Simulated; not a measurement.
Working through a projected density of states of CaTiO3, space group Cmmm

Program: the Python package of the program (0.2.0).

Typed at the interpreter:
```pycon
>>> from dataclasses import dataclass
>>> import warnings
>>> import dft
>>> import numpy as np
>>> @dataclass(frozen=True)
... class RunConfig:
...     smearing: str = "Fixed"
...     mesh: tuple[int, ...] = (6, 6, 6)
...     extra_bands: int = 16
...
>>> opts = RunConfig()
>>> warnings.simplefilter("ignore", dft.DeckWarning)
>>> xtal = (
...     dft.Lattice.of((2.651, -2.683, 0.0), (2.651, 2.683, 0.0), (0.0, 0.0, 3.777))
...     .atom("Ca", (0.5, 0.5, 0.0))
...     .atom("Ti", (0.0, 0.0, 0.5))
...     .atom("O", (0.0, 0.0, 0.0))
...     .atom("O", (0.0, 0.5, 0.5))
...     .atom("O", (0.5, 0.0, 0.5))
... )
>>> len(xtal.resolved().sites)
5
>>> calc = (
...     xtal.calculation()
...     .functional(dft.Functional.PBESOL)
...     .occupations(opts.smearing)
...     .kpoints(mesh=opts.mesh)
...     .scf(extra_bands=opts.extra_bands)
...     .density_of_states(projected=True, energy_step=0.05)
... )
>>> def show(event):
...     row = event["data"]
...     if event["event"] == "scf_iter" and row.get("harris_foulkes_ev") is not None:
...         print(f"  iteration {row['iter']:3d}  Harris-Foulkes {row['harris_foulkes_ev']:.5f} eV  residual {row['dr2_ev']:.2e}")
...
>>> res = calc.session().plan().execute(on_event=show)
  iteration   1  Harris-Foulkes -5958.32587 eV  residual 1.15e-01
  iteration   2  Harris-Foulkes -5958.30055 eV  residual 2.09e-02
  iteration   3  Harris-Foulkes -5958.29616 eV  residual 1.46e-03
  iteration   4  Harris-Foulkes -5958.29594 eV  residual 8.02e-05
  iteration   5  Harris-Foulkes -5958.29596 eV  residual 1.13e-05
  iteration   6  Harris-Foulkes -5958.29596 eV  residual 8.62e-07
  iteration   7  Harris-Foulkes -5958.29596 eV  residual 1.88e-07
  iteration   8  Harris-Foulkes -5958.29596 eV  residual 2.73e-08
>>> rep = res.report
>>> res.unlabelled_reasons
['no_forces']
>>> rep["kweights"]
[0.004629629629629629, 0.009259259259259259, 0.009259259259259259, 0.004629629629629629, 0.018518518518518517, 0.037037037037037035, 0.037037037037037035, 0.018518518518518517, 0.018518518518518517, 0.037037037037037035, 0.037037037037037035, 0.018518518518518517, 0.009259259259259259, 0.018518518518518517, 0.018518518518518517, 0.009259259259259259, 0.009259259259259259, 0.018518518518518517, 0.018518518518518517, 0.009259259259259259, 0.018518518518518517, 0.037037037037037035, 0.037037037037037035, 0.018518518518518517, 0.018518518518518517, 0.037037037037037035, 0.037037037037037035, 0.018518518518518517, 0.018518518518518517, 0.037037037037037035, 0.037037037037037035, 0.018518518518518517, 0.009259259259259259, 0.018518518518518517, 0.018518518518518517, 0.009259259259259259, 0.009259259259259259, 0.018518518518518517, 0.018518518518518517, 0.009259259259259259, 0.018518518518518517, 0.037037037037037035, 0.037037037037037035, 0.018518518518518517, 0.009259259259259259, 0.018518518518518517, 0.018518518518518517, 0.009259259259259259, 0.004629629629629629, 0.009259259259259259, 0.009259259259259259, 0.004629629629629629]
>>> dos = res.density_of_states()
>>> energy = np.asarray(dos.energies_ev) - dos.fermi_ev
>>> curves = {}
>>> for site in res.projected_density_of_states().sites:
...     for shell in site.shells:
...         weight = sum(np.sum(curve.g_bin_mean_per_ev, axis=0) for curve in shell.curves)
...         name = f"{site.species} {shell.label}"
...         curves[name] = curves.get(name, 0) + weight
...
>>> print("E-EF   " + " ".join(f"{name:>8s}" for name in curves))
E-EF      Ca 3S    Ca 4S    Ca 3P    Ti 3S    Ti 4S    Ti 3P    Ti 3D     O 2S     O 2P
>>> for e in np.arange(-8, 4 + 0.1, 0.5):
...     print(f"{e:5.1f}  " + " ".join(f"{np.interp(e, energy, g):8.3f}" for g in curves.values()))
...
 -8.0     0.000    0.000    0.000    0.000    0.000    0.000    0.000    0.000    0.000
 -7.5     0.000    0.000    0.000    0.000    0.000    0.000    0.000    0.000    0.000
 -7.0     0.000    0.000    0.000    0.000    0.000    0.000    0.000    0.000    0.000
 -6.5     0.000    0.000    0.000    0.000    0.000    0.000    0.000    0.000    0.000
 -6.0     0.000    0.000    0.000    0.000    0.000    0.000    0.000    0.000    0.000
 -5.5     0.000    0.000    0.000    0.000    0.000    0.000    0.000    0.000    0.000
 -5.0     0.005    0.070    0.006    0.001    0.004    0.002    0.330    0.005    0.984
 -4.5     0.002    0.068    0.021    0.029    0.109    0.020    0.996    0.012    3.079
 -4.0     0.003    0.049    0.020    0.023    0.059    0.033    0.973    0.048    3.529
 -3.5     0.001    0.012    0.022    0.010    0.020    0.049    0.705    0.027    3.730
 -3.0     0.001    0.013    0.005    0.007    0.011    0.028    0.391    0.022    2.208
 -2.5     0.001    0.024    0.005    0.014    0.018    0.030    0.245    0.039    2.234
 -2.0     0.001    0.011    0.003    0.006    0.009    0.005    0.081    0.022    1.236
 -1.5     0.001    0.028    0.007    0.004    0.008    0.021    0.120    0.042    3.280
 -1.0     0.000    0.005    0.004    0.000    0.000    0.036    0.189    0.020    4.963
 -0.5     0.000    0.002    0.001    0.000    0.000    0.003    0.013    0.003    2.182
  0.0     0.000    0.000    0.000    0.000    0.000    0.000    0.000    0.000    0.058
  0.5     0.000    0.000    0.000    0.000    0.000    0.000    0.000    0.000    0.000
  1.0     0.000    0.000    0.000    0.000    0.000    0.000    0.000    0.000    0.000
  1.5     0.000    0.000    0.000    0.000    0.000    0.000    0.000    0.000    0.000
  2.0     0.000    0.000    0.000    0.000    0.000    0.000    0.053    0.000    0.000
  2.5     0.000    0.001    0.000    0.000    0.000    0.000    0.661    0.000    0.051
  3.0     0.000    0.005    0.000    0.000    0.001    0.000    1.223    0.002    0.188
  3.5     0.000    0.013    0.000    0.000    0.002    0.000    1.399    0.003    0.294
  4.0     0.001    0.063    0.001    0.001    0.004    0.000    3.267    0.008    0.860
```

Reading the output:
- Absolute energies stand on the zero of these potentials, so only differences at equal settings mean something. A total without «per atom» is that of the whole cell that was run.
- The run is spin-unpolarised.
- Semilocal gaps usually lie well under measured ones.
- With fixed filling the reported Fermi level is the top filled level among the k-points of the SCF.
- The empty d shell of the heavier alkali and alkaline-earth atoms, which makes much of a conduction band, may have no channel.
- The crystal has a gap of about 1.94 eV on the mesh; bins of finite width blur the band edges.
- The starting cell is as deposited in a crystallographic database; the results hold for this polymorph, which needn't be the stable one.
- Curves are summed over the cell's atoms. Only shells that the potentials hold have channels, so projections don't add up to the total, least of all where a shell is missing (p of most metals); heights and places of peaks move with the mesh.
- The density of states is complete only as far up as bands were computed.
- The whole script took 5.5 s on 1 thread of Arm Neoverse V2, with other jobs on the host, peak memory 0.42 GiB.
